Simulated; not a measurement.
## AlFe: predicting SCF behaviour

We look at AlFe: an experimental structure (space group Pm-3m), with 2 atoms per cell. Source: COD entry 1541193; it may be a high-temperature, high-pressure or metastable form.

```
Fe Al
1.0
     2.91000    0.00000    0.00000
     0.00000    2.91000    0.00000
     0.00000    0.00000    2.91000
Fe Al
1 1
Cartesian
  1.4550 1.4550 1.4550
  0.0000 0.0000 0.0000
```

Numbers behind element symbols give the atom's place in this list.

Level of theory: DFT, PBE, PAW, plane waves, scalar-relativistic.

```json
{
  "Plane-wave cutoff": "420 eV",
  "k-point mesh": "8×8×8 (Γ-centred)",
  "Occupations": "Fermi–Dirac smearing, 0.1 eV",
  "Spin": "off"
}
```

The starting density is a sum of atomic densities corrected by a trained network, so it is already close to self-consistency.

Spin is off, though the compound may be magnetic.

Default run: converged in 6 iterations, with no gap on the k-mesh. The search for lower states is off, and runs that name a mixer don't switch to direct minimisation.

(1) Change to Broyden, β 0.9, history 4, no preconditioner (limit 70 iterations). Does it converge, and to what?

(2) Outcome with Broyden, β 0.9, history 2, no preconditioner (limit 70 iterations)?

(3) Change to unknown mixer pulay2. Does it converge, and to what?

(4) Change to Fermi–Dirac width 0.003 eV, no switch to direct minimisation (limit 70 iterations). Does it converge, and to what?

(5) What happens with direct minimisation (limit 150 iterations)?

(6) Rank these settings by the iterations they needed, fewest first.
A. iteration limit 8
B. Broyden, β 0.9, history 2, no preconditioner
C. direct minimisation

Answers

(1) Converged in 6 iterations: the same free energy.

(2) Converged in 6 iterations: the same free energy.

(3) Input refused. YAML parse error: error: line 19 column 24: unknown variant `pulay2`, expected one of auto, anderson, broyden, msr1 [...]

(4) Converged in 6 iterations: free energy shifted by +29.5 meV/atom, zero-width estimate shifted by +2.7 meV/atom, pressure -6.9 GPa against -6.4.

(5) Converged in 4 iterations: the same free energy.

(6) C (4), A (5), B (6).

Timing: 6 of the runs behind this (inputs of 2 atoms) took 0.44 to 0.85 s of wall time each (median 0.46 s), on 2 threads of Arm Neoverse V2. Launch command: `dft run input.yaml --threads 2 --pin off --max-ram 5120MiB --backend cpu --events-out ev --progress --plain --runs-dir out`. The hosts were shared, and the program was a development build.
